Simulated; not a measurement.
What is wrong with this input? (Al2Cu)

Intended: Al2Cu, r2SCAN, plane waves and PAW. The input:

```yaml
crystal:
  lattice:
    - [4.105182, 0.0, 0.0]
    - [0.0, 4.105182, 0.0]
    - [0.0, 0.0, 2.891313]
  atoms:
    - { symbol: Al, position: [0.5, 0.0, 0.5] }
    - { symbol: Al, position: [0.0, 0.5, 0.5] }
    - { symbol: Cu, position: [0.0, 0.0, 0.0] }
basis:
  ecutwfc: 500
kpoints:
  mp_grid: { grid: [10, 10, 14] }
hamiltonian:
  xc: r2scan
scf:
  occupations: { method: gaussian, width: 0.1 }
  n_extra_bands: 0
output:
  forces: true
  stress: true
  eigenvalues: true
```

Command:

```bash
dft run input.yaml --threads 1 --pin off --max-ram 2560MiB --backend cpu --events-out ev --progress --plain --runs-dir out
```

The program printed:

```text
Error: inconsistent input (scf.n_extra_bands, scf.occupations.method): n_bands = 13 leaves no empty band above the 13 bands per channel that the deck's 25 electrons occupy, and the occupations search for the Fermi level (a smearing at a finite width, or tetrahedra): a level found among occupied bands alone can fill a metal as an insulator …
```

Task: What is wrong, and how is it cured?

Result: The fault is no empty bands beside a smearing. A smearing spreads electrons over states above the Fermi level, and these must be among the bands solved. The cure is more bands.

The change to the input:

```diff
 scf:
-  n_extra_bands: 0
```

The mended run converges, with no gap, a pressure of -2.16 GPa.

The mended run took 13 s on 1 thread of Intel(R) Xeon(R) Platinum 8375C CPU @ 2.90GHz (Ice Lake), on a shared host, peak memory 0.57 GiB.